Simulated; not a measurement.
# NiO (Fm-3m): settings compared

Aim: see how the results for NiO move with the level of theory and the settings. Levels: PBEsol, BLYP, PBE. Tasks: band structure, elastic constants.

All numbers are computed with an electronic-structure code; they aren't measurements. Logs are shortened: lines on timing, memory, paths and dates and some standing lists are left out, and cuts for length are marked.

**Experimental background.**

From “Local correlations, non-local screening, multiplets, and band formation in NiO”, 2012, arxiv:1210.6675, for a bulk crystal of NiO: band gap 4.3 eV.

The results are compared with them further down.

## (1) The crystal as given

Symmetry: Fm-3m, No. 225, cubic system. The conventional cell has a = 4.172 Å, b = 4.172 Å, c = 4.172 Å, α = 90.00°, β = 90.00°, γ = 90.00°. Around Ni (site symmetry m-3m) lie 6 O at 2.09 Å. O (site symmetry m-3m) has 6 Ni at 2.09 Å as nearest neighbours.

## (2) Band structure, PBEsol, collinear spin, ferromagnetic start

input.yaml

```yaml
crystal:
  lattice:
    - [0.0, 2.0859016414, 2.0859016414]
    - [2.0859016414, 0.0, 2.0859016414]
    - [2.0859016414, 2.0859016414, 0.0]
  atoms:
    - { symbol: Ni, position: [0.0, 0.0, 0.0], spin: 1.0 }
    - { symbol: O, position: [0.5, 0.5, 0.5] }
kpoints:
  mp_grid: { grid: [11, 11, 11] }
  band_path:
    path:
      - [0.0, 0.0, 0.0]
      - [0.5, 0.0, 0.5]
      - [0.5, 0.25, 0.75]
      - [0.375, 0.375, 0.75]
      - [0.0, 0.0, 0.0]
      - [0.5, 0.5, 0.5]
      - [0.625, 0.25, 0.625]
      - [0.5, 0.25, 0.75]
    npoints: 8
scf:
  occupations: { method: fermi_dirac, width: 0.05 }
hamiltonian:
  xc: pbesol
  pseudopotentials: { kind: all_electron, lapw: { basis_error: 0.001 } }
magnetization:
  spin_polarized: true
output:
  forces: true
  stress: true
  eigenvalues: true
```

Potentials or basis: all-electron LAPW, scalar-relativistic.

The run is started by

```bash
$ dft run input.yaml --threads 2 --pin off --max-ram 6144MiB --backend cpu --events-out ev --progress --plain --runs-dir out
```

What it wrote:

```text
Warning: RAYON_NUM_THREADS=2 ignored (pool sized by the plan → 2); use --threads N
LAPW: plane waves up to 9.965 Å⁻¹, error target 1.0e-3 eV per atom; small_component_spin mean_spin; O in spheres of 0.943 Å, 8 of its electrons in bands, Dirac shells []; Ni in spheres of 1.143 Å, 18 of its electrons in bands, Dirac shells [] (how accurate: hamiltonian.pseudopotentials.lapw.basis_error, Limitations)
Engine: dft, aarch64-unknown-linux-gnu
Pseudopotentials: kind: all_electron
Pseudopotential: Ni, LAPW, valence charge 18, lapw/all_electron/scalar/gaussian/Ni, Koelling and Harmon's equation, gaussian nucleus
Pseudopotential: O, LAPW, valence charge 8, lapw/all_electron/scalar/gaussian/O, Koelling and Harmon's equation, gaussian nucleus
Functional definition: PBEsol
  exchange = pbesol_x
  correlation = pbesol_c
Crystal: 2 atoms, lattice volume = 18.151 Å³
Basis set: ecut = 378.3330970283602 eV, 307 PW (Γ), exchange–correlation at level 2
Bands: 18, of which v1, the nominal top of the filled ones, is band 13 counted from 1 (12 counted from 0)
Symmetry: 48 space group operations
Space group: Fm-3m (ITA 225), of the structure as read, at distance tolerance 2.6e-5 Å
Magnetic group: BNS 225.116 (UNI 1618), of the structure as read, at distance tolerance 2.6e-5 Å
k-points: 56 of 1331
Non-local potential: Ni, projectors of the file, none
Non-local potential: O, projectors of the file, none
Initial density: superposition of atomic densities (chi_scale 0.1, normalization cell, long waves kept (reshape's long-wave potential 0.00 eV rms))
Starting moments: Σ|m| = 1 μB on 1 of 2 sites
Initial wavefunctions: plane waves of lowest kinetic energy (no species holds an atomic orbital)
Functional: x = pbesol(κ = 0.804, μ = 0.12345679012345678), c = pbesol(β = 0.046)
iter 1 solved again at ethr=3.41e-3 eV; its pass at ethr=1.00e-1 eV (dr2=8.85e-1 eV) is discarded
SCF iter   1: F=—  HF=-43388.596495 eV  |F-HF|=—  |Δ(HF+E_count)|=         —  Δρ=4.28e-2 (↑4.28e-2 ↓3.56e-2)  dr2=8.87e-1  dr2_m=5.66e-2  M=1.468 μB ∫|m|=1.468 μB  β_m=0.30  ethr=3.41e-3  ⟨swp⟩=2.0  Hψ=13218  notcnv=0
Mixer restart at iter 1: flushing history
preconditioner: auto → none  [metal: Δε(μ)=0.002 eV  Ē_g=14.568 eV  σ=0.050 eV  W_gap=0.01  n_scr=8 (ndim 8)  ℏωp=34.9 eV  f_vac=0.000  D(μ)=3.14/eV (n_scr^D=58)  sad-step TF]
SCF iter   2: F=—  HF=-43388.260766 eV  |F-HF|=—  |Δ(HF+E_count)|=   3.36e-1  Δρ=2.11e-2 (↑2.11e-2 ↓1.22e-2)  dr2=1.96e-1  dr2_m=6.13e-3  M=1.232 μB ∫|m|=1.233 μB  β_m=0.36  ethr=3.41e-3  ⟨swp⟩=2.0  Hψ=6048  notcnv=0
SCF iter   3: F=—  HF=-43388.438580 eV  |F-HF|=—  |Δ(HF+E_count)|=         —  Δρ=1.76e-2 (↑1.76e-2 ↓1.62e-2)  dr2=9.15e-2  dr2_m=2.85e-2  M=1.514 μB ∫|m|=1.514 μB  β_m=1.00  ethr=7.52e-4  ⟨swp⟩=2.0  Hψ=6041  notcnv=0
Mixer restart at iter 3: flushing history
SCF iter   4: F=—  HF=-43388.407362 eV  |F-HF|=—  |Δ(HF+E_count)|=         —  Δρ=1.84e-2 (↑8.02e-3 ↓1.84e-2)  dr2=1.06e-1  dr2_m=1.05e-2  M=1.356 μB ∫|m|=1.359 μB  β_m=0.36  ethr=1.92e-4  ⟨swp⟩=3.0  Hψ=6554  notcnv=0
Mixer restart at iter 4: flushing history
iter 5 solved again at ethr=8.65e-6 eV; its pass at ethr=1.92e-4 eV (dr2=2.25e-3 eV) is discarded
SCF iter   5: F=—  HF=-43388.389483 eV  |F-HF|=—  |Δ(HF+E_count)|=   1.79e-2  Δρ=2.46e-3 (↑2.46e-3 ↓2.13e-3)  dr2=2.25e-3  dr2_m=3.37e-4  M=1.482 μB ∫|m|=1.486 μB  β_m=0.33  ethr=8.65e-6  ⟨swp⟩=2.0  Hψ=10203  notcnv=0
SCF iter   6: F=—  HF=-43388.381913 eV  |F-HF|=—  |Δ(HF+E_count)|=         —  Δρ=2.64e-3 (↑6.37e-4 ↓2.64e-3)  dr2=9.35e-4  dr2_m=4.21e-4  M=1.449 μB ∫|m|=1.453 μB  β_m=0.45  ethr=8.65e-6  ⟨swp⟩=3.0  Hψ=5955  notcnv=0
the basis was enlarged: its passes take 2.1 MiB over the memory plan, 2 of 2 planned eigensolver slots
SCF iter   7: F=—  HF=-43388.382682 eV  |F-HF|=—  |Δ(HF+E_count)|=   7.69e-4  Δρ=8.87e-4 (↑3.64e-4 ↓8.87e-4)  dr2=6.67e-5  dr2_m=6.30e-5  M=1.461 μB ∫|m|=1.465 μB  β_m=0.55  ethr=3.59e-6  ⟨swp⟩=2.0  Hψ=5542  notcnv=0
SCF iter   8: F=—  HF=-43388.382831 eV  |F-HF|=—  |Δ(HF+E_count)|=   1.49e-4  Δρ=3.66e-4 (↑3.66e-4 ↓3.63e-4)  dr2=6.12e-6  dr2_m=2.06e-5  M=1.469 μB ∫|m|=1.473 μB  β_m=0.77  ethr=2.57e-7  ⟨swp⟩=2.5  Hψ=5689  notcnv=0
SCF iter   9: F=—  HF=-43388.382822 eV  |F-HF|=—  |Δ(HF+E_count)|=   8.03e-6  Δρ=9.82e-5 (↑9.74e-5 ↓9.82e-5)  dr2=1.99e-7  dr2_m=1.54e-6  M=1.472 μB ∫|m|=1.477 μB  β_m=0.89  ethr=2.35e-8  ⟨swp⟩=2.8  Hψ=5724  notcnv=0
SCF iter  10: F=—  HF=-43388.382824 eV  |F-HF|=—  |Δ(HF+E_count)|=   1.17e-6  Δρ=4.07e-5 (↑3.83e-5 ↓4.07e-5)  dr2=7.78e-8  dr2_m=2.41e-7  M=1.474 μB ∫|m|=1.479 μB  β_m=0.94  ethr=7.64e-10  ⟨swp⟩=3.0  Hψ=6118  notcnv=0
SCF iter  11: F=—  HF=-43388.382824 eV  |F-HF|=—  |Δ(HF+E_count)|=   2.63e-7  Δρ=5.46e-6 (↑2.85e-6 ↓5.46e-6)  dr2=2.78e-9  dr2_m=2.56e-9  M=1.476 μB ∫|m|=1.481 μB  β_m=0.91  ethr=2.99e-10  ⟨swp⟩=3.0  Hψ=5964  notcnv=0
SCF iter  12: F=-43388.382824 eV  HF=-43388.382824 eV  |F-HF|=1.60e-10  |Δ(HF+E_count)|=   9.13e-9  Δρ=1.02e-6 (↑7.08e-7 ↓1.02e-6)  dr2=9.97e-11  dr2_m=1.05e-10  M=1.476 μB ∫|m|=1.481 μB  ethr=1.07e-11  ⟨swp⟩=3.0  Hψ=5904  notcnv=0
SCF 1 converged in 12 iterations: F = -43388.382824 eV  dr2 = 9.97e-11
NSCF: frozen V_eff on 57 k-points
SCF converged after 12 iterations
Magnetization: 1.4759 μB (13.7379 up, 12.2621 down)
Absolute magnetization: 1.4809 μB (∫|ρ↑−ρ↓|)
Spin contamination: 0.0079 ħ² per cell (⟨S²⟩ above its minimum at these occupations)
Per-site moments (μB) at R_I (Å): [(1.2384983281924828, 1.1430071613343327), (0.22674540150142075, 0.942894448983311)]
Free energy (F): -43388.382824 eV
Harris-Foulkes:  -43388.382824 eV  (|F-HF|=1.60e-10)
Internal energy: -43388.369755 eV  (E = F + TS)
E sigma→0 (E₀):  -43388.376290 eV
Entropy (-TS):   -0.013069 eV (-6.534 meV/atom)
Fermi energy:    14.500525 eV
--- Per-component energies (eV) ---
  E_band       = -1304.504710
  E_kinetic    = 44039.191844
  E_xc         = -1920.596173
  E_electrostatic = -85506.965426  (all electrons and nuclei)
  E_smearing   = -0.013069  (= −TS)
  E_closure    = 0.000000  (closes the sum)
  E_atoms      = -43374.365027  (free atoms, spherical and without spin; not in F)
  Σ components = -43388.382824   (vs F -43388.382824, Δ=0.00e0)
  Basis errors (estimates in eV, not in F): energy 3.6e-4 per atom: plane waves 3.2e-4 (1.8e-4 summed), levels above the bands 7.5e-143, relativity 3.4e-8, radial functions 4.1e-5, core shells 3.1e-9; eigenvalues (radial functions only) 8.8e-7; not estimated: angular momenta, meshes, grids; target (lapw.basis_error) 1.0e-3; muffin-tin radii O 0.943 Å, Ni 1.143 Å
--- Forces (eV/Å), atoms counted from 1 ---
  atom   1  Ni     0.00000000    -0.00000000     0.00000000
  atom   2  O      0.00000000    -0.00000000     0.00000000
  max |Σ_I F_I| component: 5.54e-30 eV/Å
--- Stress (GPa, compression-positive) ---
       -6.841713       0.000000      -0.000000
        0.000000      -6.841713       0.000000
       -0.000000       0.000000      -6.841713
  P = ⅓ Tr σ = -6.8417 GPa (-68.417 kbar)
--- Band table (eV; the first three rows and the last of 112) ---
  k-point 0 ↑: bands = ["-490.7782", "-89.3321", "-49.8594", "-49.8594", "-49.8594", "-5.9841", "11.3263", "11.3263", "11.3263", "11.6312", "11.6312", "11.9837", "11.9837", "11.9837", "15.8789", "31.9928", "33.1803", "33.1803"]
  k-point 1 ↑: bands = ["-490.7782", "-89.3319", "-49.8620", "-49.8598", "-49.8598", "-5.8883", "10.5366", "10.6171", "10.6171", "11.9871", "11.9871", "12.2272", "12.4293", "12.4293", "16.4595", "30.2218", "32.8800", "32.8800"]
  k-point 2 ↑: bands = ["-490.7782", "-89.3312", "-49.8688", "-49.8607", "-49.8607", "-5.6201", "9.1863", "9.8606", "9.8606", "12.1580", "12.1580", "12.4631", "13.2684", "13.2684", "17.6693", "27.9524", "31.7290", "31.7290"]
  k-point 55 ↓: bands = ["-490.5705", "-87.8112", "-48.4022", "-48.4005", "-48.3912", "-3.9945", "8.3648", "8.4164", "9.2445", "13.3557", "13.5734", "13.8911", "14.5775", "15.3136", "23.2895", "25.0185", "25.1767", "28.4256"]
```

It took 18 s on 2 threads of Arm Neoverse V1, shared host; peak memory 0.44 GiB.

Results:

```yaml
Free_energy: -43388.3828 eV
Pressure: -6.8 GPa
Band_gap_along_the_path: none (metal or under the smearing width)
Net_moment: 1.48 μB per cell
Absolute_moment: 1.48 μB per cell
Site_moments: Ni +1.24; O +0.23 μB
```

Levels at the corners of the path, in eV from the Fermi level:
Spin up:
```csv
point,band 11,band 12,band 13,band 14,band 15,band 16,band 17,band 18
Γ,-2.87,-2.52,-2.52,-2.52,1.38,17.49,18.68,18.68
X,-2.51,-1.94,-1.46,-1.46,5.99,10.34,12.04,16.41
W,-1.78,-1.78,-1.46,-1.06,8.34,10.45,10.45,13.24
K,-1.64,-1.59,-1.37,-1.00,7.64,10.11,10.28,15.62
Γ,-2.87,-2.52,-2.52,-2.52,1.38,17.49,18.68,18.68
L,-1.77,-1.28,0.42,0.42,5.35,9.82,13.81,13.81
U,-1.64,-1.59,-1.37,-1.00,7.64,10.11,10.28,15.62
W,-1.78,-1.78,-1.46,-1.06,8.34,10.45,10.45,13.24
```
Spin down:
```
point  band 9  band 10  band 11  band 12  band 13  band 14  band 15  band 16
    Γ   -2.76    -1.77    -1.77    -1.77    -0.84    -0.84     1.68    17.46
    X   -4.11    -2.80    -0.62    -0.62    -0.41     0.15     6.37    10.65
    W   -5.44    -1.02    -1.02    -0.62     0.01     0.76     8.80    10.74
    K   -4.68    -1.62    -0.76    -0.56     0.28     0.78     8.02    10.42
    Γ   -2.76    -1.77    -1.77    -1.77    -0.84    -0.84     1.68    17.46
    L   -5.07    -0.86    -0.86    -0.49     2.01     2.01     5.51    10.26
    U   -4.68    -1.62    -0.76    -0.56     0.28     0.78     8.02    10.42
    W   -5.44    -1.02    -1.02    -0.62     0.01     0.76     8.80    10.74
```

Caveat: a cell with one magnetic atom can't hold antiferromagnetic order, which such compounds often take; semilocal functionals often make such compounds metallic where correlation or magnetic order opens a gap, which also shifts bond lengths.

## (3) Band structure, BLYP, collinear spin, ferromagnetic start

input.yaml, as its differences from that of step 2:

```diff
@@ -20,3 +20,3 @@
       - [0.5, 0.25, 0.75]
-    npoints: 8
+    npoints: 6
 scf:
@@ -24,3 +24,3 @@
 hamiltonian:
-  xc: pbesol
+  xc: blyp
   pseudopotentials: { kind: all_electron, lapw: { basis_error: 0.001 } }
```

Potentials or basis: all-electron LAPW, scalar-relativistic.

The run is started by

```bash
$ dft run input.yaml --threads 2 --pin off --max-ram 6144MiB --backend cpu --events-out ev --progress --plain --runs-dir out
```

Wall time 17 s (2 threads of Arm Neoverse V1, shared host); peak memory 0.44 GiB.

Results (log left out):

| Property | Result |
| --- | --- |
| Free energy | -43440.4299 eV |
| Pressure | 14.3 GPa |
| Band gap along the path | none (metal or under the smearing width) |
| Net moment | 1.73 μB per cell |
| Absolute moment | 1.73 μB per cell |
| Site moments | Ni +1.43; O +0.28 μB |

Levels at the corners of the path, in eV from the Fermi level:
Spin up:
| point | band 12 | band 13 | band 14 | band 15 | band 16 | band 17 |
| --- | --- | --- | --- | --- | --- | --- |
| Γ | -2.69 | -2.69 | -2.69 | 1.72 | 18.46 | 19.13 |
| X | -2.21 | -1.69 | -1.69 | 6.11 | 10.77 | 12.63 |
| W | -1.94 | -1.69 | -1.23 | 8.41 | 10.92 | 10.92 |
| K | -1.82 | -1.58 | -1.15 | 7.76 | 10.56 | 10.73 |
| Γ | -2.69 | -2.69 | -2.69 | 1.72 | 18.46 | 19.13 |
| L | -1.47 | 0.29 | 0.29 | 5.90 | 9.99 | 14.10 |
| U | -1.82 | -1.58 | -1.15 | 7.76 | 10.56 | 10.73 |
| W | -1.94 | -1.69 | -1.23 | 8.41 | 10.92 | 10.92 |
Spin down:
```tsv
point	band 10	band 11	band 12	band 13	band 14	band 15
Γ	-1.94	-1.94	-1.94	-0.59	-0.59	2.07
X	-2.87	-0.86	-0.86	-0.16	0.39	6.50
W	-1.18	-1.18	-0.86	0.26	1.00	8.91
K	-1.73	-1.00	-0.77	0.52	1.02	8.16
Γ	-1.94	-1.94	-1.94	-0.59	-0.59	2.07
L	-1.05	-1.05	-0.68	2.24	2.24	6.08
U	-1.73	-1.00	-0.77	0.52	1.02	8.16
W	-1.18	-1.18	-0.86	0.26	1.00	8.91
```

Caveat: a cell with one magnetic atom can't hold antiferromagnetic order, which such compounds often take; semilocal functionals often make such compounds metallic where correlation or magnetic order opens a gap, which also shifts bond lengths.

(Continued in part 2 of 2.)
